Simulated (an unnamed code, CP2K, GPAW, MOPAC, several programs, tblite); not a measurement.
## What each method gives for CaCd2As2 (P-3m1)

CaCd2As2 (started from an entry of an open crystallographic database), relaxed with r2SCAN in the unnamed code, was computed with several methods. Space group P-3m1 (No. 164), trigonal; conventional cell a = 4.409 Å, c = 7.192 Å, 24.21 Å³ an atom. Ca is surrounded by 6 As at 3.06 Å; Cd is surrounded by 4 As at 2.71–2.85 Å; As is surrounded by 4 Cd at 2.71–2.85 Å and 3 Ca at 3.06 Å. The values are computed, spin-unpolarised, and not measurements.

```xyz
5
Lattice="4.4088 0.0000 0.0000 -2.2044 3.8182 0.0000 0.0000 0.0000 7.1921" Properties=species:S:1:pos:R:3 pbc="T T T"
Ca    0.0000    0.0000    0.0000
Cd    0.0000    2.5454    4.5572
Cd    2.2044    1.2727    2.6349
As    0.0000    2.5454    1.7071
As    2.2044    1.2727    5.4850
```

Gaps and times are for a single point on this cell; volume and bulk modulus come from each method's own relaxation or energy curve at fixed shape, which is too stiff where a cell has free coordinates or axes. Times are rough, from shared hosts (Arm Neoverse V2), and each method has its own mesh and cell size. A dagger marks a closed or tiny gap in a crystal that DFT finds insulating: a failure of the method or a wrong SCF state. A double dagger marks a value from a curve with shape and coordinates held. PM7 (MOPAC): levels, charges or heat of formation failed a check of plausibility, so no values are given. A star marks a curve whose lowest point is an end point. PM6 (MOPAC), PM7 (MOPAC), GFN1-xTB (tblite), GFN2-xTB (tblite) treat a cluster of cells at its zone centre, which samples few k points: where these miss a band edge, the gap comes out too large for that reason alone. Gaps from k meshes are read at a limited set of points (mesh, symmetry points, PBE's band edges), so each method's own least gap may be somewhat smaller. xTB and the PM methods were fitted mostly to molecules, and can miss a solid's gap by electronvolts. Minimal bases can be far off for gaps. GLLB-SC's gap includes the derivative discontinuity. d marks a direct gap, i an indirect one (no mark: not told apart), a dash a value that wasn't computed or didn't pass its checks.

```csv
method,kind,gap (eV),own volume (Å³/atom),bulk modulus (GPa),atoms computed,processor time
"light PBE (260 eV, its own mesh)",light plane-wave,0.26 d,–,–,5,3.3 s
GFN1-xTB (tblite),tight binding,0.09†,–,–,90,–
PBE,semilocal,0.27 d,24.74,54‡,5,9.7 s
GFN2-xTB (tblite),tight binding,0.01†,–,–,90,–
PBE/SZV (CP2K),small basis,0.25 d,26.56*‡,–,5,–
PM7 (MOPAC),semi-empirical,–,–,–,90,–
r2SCAN,semilocal,0.77 d,24.21,60‡,5,21 s
PBE/DZVP (CP2K),small basis,0.31 d,25.12‡,53‡,5,–
GLLB-SC (GPAW),model potential,0.85,–,–,5,–
PM6 (MOPAC),semi-empirical,2.54,–,–,90,–
```

Against r2SCAN (0.77 eV) and with closed or daggered gaps left aside, the nearest gap at the points sampled is that of GLLB-SC (GPAW) (+0.09 eV) and the farthest that of PM6 (MOPAC) (+1.77 eV). r2SCAN is only a yardstick of convenience: semilocal gaps usually lie below measured ones, which GLLB-SC and hybrids aim to mend.

Volumes against r2SCAN's: PBE +2.2 %.

Spin-orbit coupling is left out.
